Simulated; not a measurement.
# Rb₂NaFeF₆, space group Fm-3m: a conversion between chain and input file

Computed with an electronic-structure code, Python API.

Notebook, run cell by cell (the value of a cell's last expression is shown):

**Cell 1**
```python
from pathlib import Path

import dft as az
```

**Cell 2**
```python
system = (
    az.Lattice.of((0.0, 4.231, 4.231), (4.231, 0.0, 4.231), (4.231, 4.231, 0.0))
    .atom("Rb", (0.25, 0.25, 0.25))
    .atom("Rb", (0.75, 0.75, 0.75))
    .atom("Na", (0.5, 0.5, 0.5))
    .atom("Fe", (0.0, 0.0, 0.0))
    .atom("F", (0.7716, 0.2284, 0.2284))
    .atom("F", (0.2284, 0.7716, 0.2284))
    .atom("F", (0.2284, 0.7716, 0.7716))
    .atom("F", (0.7716, 0.2284, 0.7716))
    .atom("F", (0.2284, 0.2284, 0.7716))
    .atom("F", (0.7716, 0.7716, 0.2284))
    .moments(Fe=3.5)
)
```

**Cell 3**
```python
system.resolved().tree()["lattice"]
```
Output:
```text
((0.0, 4.231, 4.231), (4.231, 0.0, 4.231), (4.231, 4.231, 0.0))
```

**Cell 4**
```python
setup = system.calculation()
setup = setup.functional("pbesol")
setup = setup.kpoints(3)
setup = setup.pseudopotentials("nc")
setup = setup.occupations("fermi_dirac", width=0.1).mixing("broyden", beta=0.3)
setup = setup.spin(az.SpinTreatment.COLLINEAR).scf(tolerance=1e-06)
setup = setup.optics(broadening_width=0.1)
Path("written.yaml").write_text(setup.to_yaml())
back = az.Calculation.from_yaml("written.yaml")
print(back.to_python())
print("same input:", back.to_yaml() == setup.to_yaml())
```
Output:
```text
(
    az.Lattice.of(((0.0, 4.231, 4.231), (4.231, 0.0, 4.231), (4.231, 4.231, 0.0)))
    .atom("Rb", (0.25, 0.25, 0.25))
    .atom("Rb", (0.75, 0.75, 0.75))
    .atom("Na", (0.5, 0.5, 0.5))
    .atom("Fe", (0.0, 0.0, 0.0))
    .atom("F", (0.7716, 0.2284, 0.2284))
    .atom("F", (0.2284, 0.7716, 0.2284))
    .atom("F", (0.2284, 0.7716, 0.7716))
    .atom("F", (0.7716, 0.2284, 0.7716))
    .atom("F", (0.2284, 0.2284, 0.7716))
    .atom("F", (0.7716, 0.7716, 0.2284))
    .moments({"Fe": 3.5})
    .calculation()
    .kpoints(3, 3, 3)
    .functional("pbesol")
    .pseudopotentials(kind="nc")
    .spin("collinear")
    .scf(tolerance=1e-06)
    .mixing(algorithm="broyden", beta=0.3)
    .occupations(method="fermi_dirac", width=0.1)
    .optics(broadening_width=0.1)
)

same input: True
```

`written.yaml`, as written:
```yaml
crystal:
  lattice:
    - [0.0, 4.231, 4.231]
    - [4.231, 0.0, 4.231]
    - [4.231, 4.231, 0.0]
  atoms:
    - { symbol: Rb, position: [0.25, 0.25, 0.25] }
    - { symbol: Rb, position: [0.75, 0.75, 0.75] }
    - { symbol: Na, position: [0.5, 0.5, 0.5] }
    - { symbol: Fe, position: [0.0, 0.0, 0.0] }
    - { symbol: F, position: [0.7716, 0.2284, 0.2284] }
    - { symbol: F, position: [0.2284, 0.7716, 0.2284] }
    - { symbol: F, position: [0.2284, 0.7716, 0.7716] }
    - { symbol: F, position: [0.7716, 0.2284, 0.7716] }
    - { symbol: F, position: [0.2284, 0.2284, 0.7716] }
    - { symbol: F, position: [0.7716, 0.7716, 0.2284] }
kpoints:
  mp_grid:
    grid: [3, 3, 3]
hamiltonian:
  xc: pbesol
  pseudopotentials:
    kind: nc
magnetization:
  spin_polarized: true
  per_species:
    Fe: 3.5
scf:
  convergence:
    dr2_threshold: 1.0e-06
  mixing:
    algorithm: broyden
    beta: 0.3
  occupations:
    method: fermi_dirac
    width: 0.1
output:
  optics:
    sigma: 0.1
```

The input is only written out: it wasn't run, and its settings aren't tested.

Cost: the run behind this (10 atoms in its input) took 0.4 s (wall time) on one thread of Intel Xeon Platinum 8488C (Sapphire Rapids). The host was shared, so the time is rough. The program was a development build.
